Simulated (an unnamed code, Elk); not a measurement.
Response properties of MgO (Fm-3m)

Conventional cell: a = 4.214 Å, b = 4.214 Å, c = 4.214 Å, α = 90.00°, β = 90.00°, γ = 90.00°. Mg (atom 1) has 6 O at 2.11 Å as nearest neighbours. O (atom 2) has 6 Mg at 2.11 Å as nearest neighbours.

The unnamed code runs use the cell relaxed by PAW under their functional, Elk runs the cell as listed.

**Question.** What are its gap and electron mass? (PBEsol, all-electron LAPW in the unnamed code, scalar-relativistic; a = 4.214 Å; k mesh 10×10×10, fixed occupations, basis error target 1 meV/atom)

**Answer.** Kohn-Sham band edges (the gap between refined extrema, the direct gap on the fine mesh): gap = 4.62 eV, least direct gap = 4.62 eV, electron conductivity mass = 0.341 mₑ, ε∞ without local fields (PAW) = 3.32.

**Question.** How far does TB-mBJ open the gap? (TB-mBJ, all-electron APW+lo in Elk 11.2.3 with local patches, scalar-relativistic; a = 4.217 Å; k mesh 20×20×20, Fermi-Dirac smearing of 0.027 eV, RKmax 7.5; semilocal: PBEsol on 20×20×20)

**Answer.** Kohn-Sham gaps on a k mesh: semilocal gap = 4.62 eV, TB-mBJ gap = 6.95 eV, c = 1.43.

**Question.** How stiff is it? (PBEsol, all-electron LAPW in the unnamed code, scalar-relativistic; a = 4.214 Å; k mesh 10×10×10, strains of ±0.003, fixed occupations, basis error target 1 meV/atom)

**Answer.** Elastic moduli (Hill averages, relaxed ions; θ_D from sound speeds over directions): B = 158 GPa, G = 125 GPa, C11 = 292 GPa, C44 = 144 GPa, ν = 0.186, θ_D = 919 K.

**Question.** How does it vibrate? (PBEsol, all-electron LAPW in the unnamed code, scalar-relativistic; a = 4.214 Å; k mesh 8×8×8, fixed occupations, basis error target 1 meV/atom; q mesh 2×2×2)

**Answer.** Harmonic phonons by finite displacements (no LO-TO term; negative means unstable): highest mode = 556 cm⁻¹, lowest at L = 271 cm⁻¹, lowest at X = 284 cm⁻¹, highest at Γ = 386 cm⁻¹.

**Question.** How does it screen a field? (PBEsol, PAW on the unnamed code's default frozen-core files (fitted under PBE), scalar-relativistic; a = 4.214 Å; k mesh 8×8×8, fixed occupations, cutoff 420 eV)

**Answer.** Dielectric response and Born charges by linear response (direction means): ε∞ = 3.25, largest |Z*| = 1.98 e, ε₀ = 10.4.

**Question.** How much do local fields and the kernel change ε∞?

**Answer.** From 3.32 (independent particles) to 3.25 (linear response), -2 %. The two sums use different k meshes, so a part of a few per cent can be the mesh's.

Limits of these numbers: semilocal gaps are low, and light masses and ε∞ follow the gap (band edges); an audit marked the listed cell as up to 0.3 per cent off later refinements (TB-mBJ); TB-mBJ has no energy functional, levels alone carry meaning (TB-mBJ); frozen-core PAW files fitted under PBE, their cores solved anew for the functional of the run (field response); zone-boundary modes aren't tested (field response); semilocal gaps are low, so ε∞ comes out large.

Run times (wall time, on Arm Neoverse N1 or Arm Neoverse V1): PBEsol band structure in the unnamed code (2 runs, 2 atoms), 18 to 41 s each on one thread; PBEsol phonon run in the unnamed code (2 runs), 10 to 80 s each on 2 threads; PBEsol elastic-constant run in the unnamed code (2 atoms), 92 s on one thread. The times give a sense of scale. The hosts were shared, and the unnamed code was a development build.
